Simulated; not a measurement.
A relaxation computed with an electronic-structure code, from input to last step.

```yaml
crystal:
  lattice:
    - [3.239, 0.0, 0.0]
    - [0.0, 3.239, 0.0]
    - [0.0, 0.0, 3.239]
  atoms:
    - { symbol: Hf, position: [0.0, 0.0, 0.0] }
    - { symbol: Os, position: [0.5, 0.5, 0.5] }
basis:
  ecutwfc: 420
kpoints:
  mp_grid: { grid: [14, 14, 14] }
hamiltonian:
  xc: pbe
scf:
  occupations: { method: gaussian, width: 0.1 }
output:
  forces: true
  stress: true
  eigenvalues: true
  write_density: true
  write_potential: true
  elf: true
  volumetric_format: npy
relax:
  adjacent_minimum: "off"
  f_tol: 0.005
  max_steps: 80
  cell: { stress_tol: 0.05 }
```

```bash
dft run input.yaml --threads 1 --pin off --max-ram 2560MiB --backend cpu --events-out ev --progress --plain --runs-dir out
```

These are results of DFT PBE, scalar-relativistic, plane waves, PAW, not measurements.

Of 5 frames 5 are shown, positions in Å and forces in eV/Å; the SCF threshold varies from step to step. Steps run on the plane waves of an earlier cell, with a Pulay correction in the pressure. The basis is chosen afresh for the last frame, the zero of the energies, and at times for earlier ones too; energy and pressure step there, also at an unchanged geometry. The mark taken_back stands on steps that the optimiser undid.

```xyz
2
Lattice="3.2390 0.0000 0.0000 0.0000 3.2390 0.0000 0.0000 0.0000 3.2390" Properties=species:S:1:pos:R:3:forces:R:3 pbc="T T T" step=1 free_energy_over_end_meV_per_atom=4.82 pressure_GPa=4.61
Hf    0.0000    0.0000    0.0000    0.0000    0.0000    0.0000
Os    1.6195    1.6195    1.6195    0.0000    0.0000    0.0000
2
Lattice="3.3229 0.0000 0.0000 0.0000 3.3229 0.0000 0.0000 0.0000 3.3229" Properties=species:S:1:pos:R:3:forces:R:3 pbc="T T T" step=2 free_energy_over_end_meV_per_atom=37.85 pressure_GPa=-11.20 taken_back
Hf    0.0000    0.0000    0.0000    0.0000    0.0000    0.0000
Os    1.6615    1.6615    1.6615    0.0000    0.0000    0.0000
2
Lattice="3.2626 0.0000 0.0000 0.0000 3.2626 0.0000 0.0000 0.0000 3.2626" Properties=species:S:1:pos:R:3:forces:R:3 pbc="T T T" step=3 free_energy_over_end_meV_per_atom=0.23 pressure_GPa=-0.42
Hf    0.0000    0.0000    0.0000    0.0000    0.0000    0.0000
Os    1.6313    1.6313    1.6313    0.0000    0.0000    0.0000
2
Lattice="3.2606 0.0000 0.0000 0.0000 3.2606 0.0000 0.0000 0.0000 3.2606" Properties=species:S:1:pos:R:3:forces:R:3 pbc="T T T" step=4 free_energy_over_end_meV_per_atom=0.17 pressure_GPa=-0.01
Hf    0.0000    0.0000    0.0000    0.0000    0.0000    0.0000
Os    1.6303    1.6303    1.6303    0.0000    0.0000    0.0000
2
Lattice="3.2606 0.0000 0.0000 0.0000 3.2606 0.0000 0.0000 0.0000 3.2606" Properties=species:S:1:pos:R:3:forces:R:3 pbc="T T T" step=5 free_energy_over_end_meV_per_atom=0.00 pressure_GPa=-0.02
Hf    0.0000    0.0000    0.0000    0.0000    0.0000    0.0000
Os    1.6303    1.6303    1.6303    0.0000    0.0000    0.0000
```

It took 91 s on 1 thread of Intel(R) Xeon(R) Processor @ 2.50GHz (Skylake/Cascade Lake) (shared host), peak memory 0.43 GiB.

Spin–orbit coupling is left out, which can shift energies with elements as heavy as these.